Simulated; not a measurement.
# How much do the gradients of K3Sb with Ge replacing Sb depend on the method?

Cell: a supercell of K3Sb (space group P6_3/mmc) built from a structure deposited in the COD, with the ions relaxed around the defect (PBE).

```cif
data_K18GeSb5
_symmetry_space_group_name_H-M 'P-62m'
_symmetry_Int_Tables_number 189
_cell_length_a 10.4356
_cell_length_b 10.4356
_cell_length_c 10.6930
_cell_angle_alpha 90.000
_cell_angle_beta 90.000
_cell_angle_gamma 120.000
loop_
_atom_site_label
_atom_site_type_symbol
_atom_site_symmetry_multiplicity
_atom_site_Wyckoff_symbol
_atom_site_fract_x
_atom_site_fract_y
_atom_site_fract_z
K1 K 3 f 0.6733 0.6733 0.0000
K4 K 3 g 0.6712 0.6712 0.5000
K7 K 2 e 0.0000 0.0000 0.3244
K8 K 4 h 0.3333 0.6667 0.3308
K10 K 6 i 0.0000 0.6665 0.8323
Ge Ge 1 a 0.0000 0.0000 0.0000
Sb20 Sb 2 c 0.3333 0.6667 0.0000
Sb22 Sb 3 g 0.0000 0.6620 0.5000
```

One atom of each set is listed.

First run. All values are calculated (DFT, PBE, plane waves and PAW, scalar-relativistic, 420 eV cutoff, Γ-centred 2×2×2 k-points, Fermi–Dirac smearing 0.01 eV, cell charge -1), not measured.

```
site  V_zz (10²¹ V/m²)     η
  K1              3.46  0.11
  K4              3.67  0.09
  K7             -1.51  0.00
  K8             -1.25  0.00
 K10             -1.05  0.19
  Ge              0.30  0.00
Sb20              2.68  0.00
Sb22              2.04  0.41
```

Second run. The same atoms and settings, except that the functional is r2SCAN and the cutoff is 500 eV.

Problem. Given the first result, estimate the second.

Solution. 

```
site   V_zz     η  change of V_zz
  K1   3.83  0.19           +0.37
  K4   3.97  0.09           +0.30
  K7  -1.72  0.00           -0.21
  K8  -1.37  0.00           -0.12
 K10  -1.13  0.32           -0.08
  Ge   1.59  0.00           +1.29
Sb20   3.18  0.00           +0.50
Sb22   1.83  0.45           -0.21
```

The largest change of V_zz is on Ge, from 0.30 to 1.59. In per cent, |V_zz| changes by +8 to +11 on K, -10 to +19 on Sb (all sites that start above 2).

The run isn't spin-polarised, and a state with spin may lie lower. The defect repeats with the cell of 24 atoms, so it feels its images: sites between two images don't show the values beside a lone defect, and zeros or small values of η there can come from the images' arrangement. K and Sb carry a gradient in the pure host already, so the values there aren't the defect's effect alone. The relaxation keeps the site symmetry -62m of the start, so the impurity can't leave its site; a distortion that would localise the partly filled state isn't explored. A uniform background compensates the cell's charge. The defect cell has no gap above 0.1 eV on its mesh, so the values can hang on the smearing and the k-mesh. Without spin–orbit coupling (the program notes it for Sb) the gradients can shift by some per cent, and by up to a factor of two, as the program warns. With these PAW files V_zz is typically within 2 to 3 % of all-electron values, but misses above 10 % occur on Sb.

Cost: of two timed runs behind this (inputs of 24 atoms), the shorter took 2 min of wall time and the longer 2.6 min, on one thread of Arm Neoverse V2. Launch command: `dft run input.yaml --threads 1 --pin off --max-ram 3072MiB --backend cpu --events-out ev --progress --plain --runs-dir out`. The machines were shared with other jobs. The program was a development build.
